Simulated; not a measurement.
## KCSN: Quadrupolar parameters

The cell is a computed structure from the Materials Project (it need not be an observed phase), atoms as given.

```
K C S N
1.0
     6.84992    0.00000    0.00000
     0.00000    6.70334    0.00000
     0.00000    0.00000    7.76654
K C S N
4 4 4 4
Direct
  0.80124 0.75000 0.50000
  0.19876 0.25000 0.00000
  0.19876 0.25000 0.50000
  0.80124 0.75000 0.00000
  0.23169 0.71279 0.75000
  0.23169 0.78721 0.25000
  0.76831 0.28721 0.25000
  0.76831 0.21279 0.75000
  0.39518 0.88967 0.75000
  0.39518 0.61033 0.25000
  0.60482 0.38967 0.75000
  0.60482 0.11033 0.25000
  0.88829 0.08376 0.75000
  0.88829 0.41624 0.25000
  0.11171 0.58376 0.75000
  0.11171 0.91624 0.25000
```

Sites (sets of like atoms) are named by element and the number of their first atom in this list.

Level of theory: DFT, r2SCAN, plane waves and PAW, scalar-relativistic, 500 eV cutoff, Γ-centred 4×4×4 k-points, Fermi–Dirac smearing 0.02 eV.

C_Q = eQV_zz/h, which is 24.18 MHz for Q = 1 b and V_zz = 10²¹ V/m²; η = (V_xx − V_yy)/V_zz. Directions are in the Cartesian axes of the cell vectors above, for the atom listed; none is given where the gradient is under 0.02 or η is above 0.95.

| site | first atom | first shell | V_zz (10²¹ V/m²) | η | direction of V_zz (x, y, z) |
| --- | --- | --- | --- | --- | --- |
| K | 1 | 4 N at 3.02–3.09 Å, 4 S at 3.38–3.52 Å; also 2 K at 3.88 Å | -0.45 | 0.17 | 0.00 1.00 0.07 |
| C | 5 | 1 N at 1.19 Å, 1 S at 1.63 Å, angle 180° | -3.56 | 0.01 | 0.69 0.73 0.00 |
| S | 9 | 1 C at 1.63 Å | 21.7 | 0.01 | 0.68 0.73 0.00 |
| N | 13 | 1 C at 1.19 Å; also 4 K at 3.02–3.09 Å | -4.20 | 0.03 | -0.69 0.72 0.00 |

At S and N V_zz points along its bond to C (within 1°) in each case. At C V_zz points along the line of its two bonds (within 1°).

The largest force is 1.1 eV/Å, so the atoms aren't at the calculated equilibrium and relaxing them would move these values.

The run behind this (16 atoms in its input) needed 98 s (wall time) on one thread of Intel Xeon Platinum 8259CL (Skylake/Cascade Lake). Command: `dft run input.yaml --threads 1 --pin off --max-ram 2560MiB --backend cpu --events-out ev --progress --plain --runs-dir out`. The host was shared with other jobs. The program was a development build.
